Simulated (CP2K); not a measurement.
Runs of CP2K 2026.2 on Ga2AsP. The structure is trigonal, space group R3m (No. 160). The conventional cell has a = 3.930 Å, b = 3.930 Å, c = 19.252 Å, α = 90.00°, β = 90.00°, γ = 120.00°. As (site symmetry 3m) is surrounded by 4 Ga at 2.42 to 2.45 Å. Ga (site symmetry 3m) is surrounded by 1 P at 2.36 Å and 3 As at 2.42 Å. Around Ga (site symmetry 3m) lie 3 P at 2.39 Å and 1 As at 2.45 Å. P (site symmetry 3m) has 4 Ga at 2.36 to 2.39 Å as nearest neighbours. The cell comes from a database or a generator and needn't be the stable form of this composition.

```csv
level,potentials or basis,smearing,EPS_DEFAULT,NGRIDS,points a segment of the path (NPOINTS),bands added on the path,CUTOFF of the grids,gap on the mesh (eV),pressure (GPa),largest force (eV/Å)
TB-mBJ,"POTENTIAL_UZH As GTH-PBE-q5, Ga GTH-PBE-q13, P GTH-PBE-q5; TZVP-MOLOPT-PBE-GTH basis",fermi-dirac 0.0259 eV,1.0E-10,4,10,6,675 Ry,1.14,-,-
PBEsol,"POTENTIAL_UZH As GTH-PBE-q5, Ga GTH-PBE-q13, P GTH-PBE-q5; TZVP-MOLOPT-PBE-GTH basis",fermi-dirac 0.1 eV,1.0E-9,4,8,2,450 Ry,0.86,0.9,(a)
LDA,"GTH_POTENTIALS As GTH-PADE-q5, Ga GTH-PADE-q13, P GTH-PADE-q5; TZVP-MOLOPT-PBE-GTH basis",fermi-dirac 0.01 eV,1.0E-10,5,6,4,450 Ry,0.77,-2.3,0.02
r2SCAN,"POTENTIAL_UZH As GTH-SCAN-q5, Ga GTH-SCAN-q13, P GTH-SCAN-q5; TZVP-MOLOPT-SCAN-GTH basis",fermi-dirac 0.05 eV,1.0E-10,4,8,6,675 Ry,1.34,-0.6,(b)
```

Alike in all rows: task band structure; no spin polarisation; cell as given; k mesh 8 × 8 × 8.

Problem. Estimate the missing entries.

Solution. (a) 0.21; (b) 0.52.

Caveats: the basis of atomic orbitals isn't converged, which shifts pressures, moduli and gaps; the potentials were made for another functional, which shifts forces and pressure (some runs); this is a model potential without an energy functional, so only levels have meaning (some runs).

A k mesh can miss the band edges, and the runs leave out spin-orbit coupling on As, Ga.

Wall-clock times with 4 atoms in the input: PBEsol band structure, 38 s; LDA band structure, 41 s; r2SCAN band structure, 87 s; TB-mBJ band structure, 1.7 min. They ran on 4 MPI ranks of Arm Neoverse V1. Launch command: `OMP_NUM_THREADS=1 mpirun -n 4 cp2k.psmp -i ga2asp_bands.inp -o ga2asp_bands.out`. Each time covers all that its run computed. The hosts were shared with other jobs.
